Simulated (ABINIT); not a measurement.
Runs of ABINIT 10.8.3 (patched build) on Cu2O (Cuprite). Symmetry: Pn-3m, No. 224, cubic system. Conventional cell: a = 4.260 Å, b = 4.260 Å, c = 4.260 Å, α = 90.00°, β = 90.00°, γ = 90.00°. Cu (site symmetry -3m) is surrounded by 2 O at 1.84 Å. O (site symmetry -43m) is surrounded by 4 Cu at 1.84 Å. 

| potentials or basis | cutoff (eV) | fine-grid cutoff | gap on the mesh (eV) | pressure (GPa) |
| --- | --- | --- | --- | --- |
| JTH PAW PBE v2.0 | 844 | 1442.2 eV | 0.77 | -0.4 |
| unnamed-code PAW PBE default generated set, frozen core | 517 | 1034.03 eV | 0.77 | -1.1 |
| SG15 NC PBE v1.2 | 1361 | - | 0.67 | 0.2 |
| unnamed-code NC r2SCAN | 1742 | - | (a) | (b) |
| PseudoDojo NC SR PBE v0.4.1 standard | 1497 | - | 0.60 | -1.2 |

Alike in all rows: task single point; level r2SCAN; no spin polarisation; cell as given; k mesh 3 × 3 × 3; smearing fermi-dirac 0.05 eV; the mesh is coarse, so values aren't converged.

Task: Fill in the values left out.

Result: (a) 0.72; (b) -0.7.

Caveats: all runs use coarse meshes; the PAW data sets were made with another functional, which shifts forces and pressure a little (some runs); the potentials were made for another functional, which shifts forces and pressure (some runs); the atomic spheres overlap (some runs); a meta-GGA on potentials with a model core is unreliable (some runs).

Timing: 5 timed runs behind this (r2SCAN single point; inputs of 6 atoms) took 43 s to 4.9 min of wall time each (median 74 s), on 4 MPI ranks of AMD EPYC 9R45 (Zen 5). Launch command: `mpirun --bind-to none -np 4 abinit run.abi > log 2>&1`. The hosts were shared with other jobs.
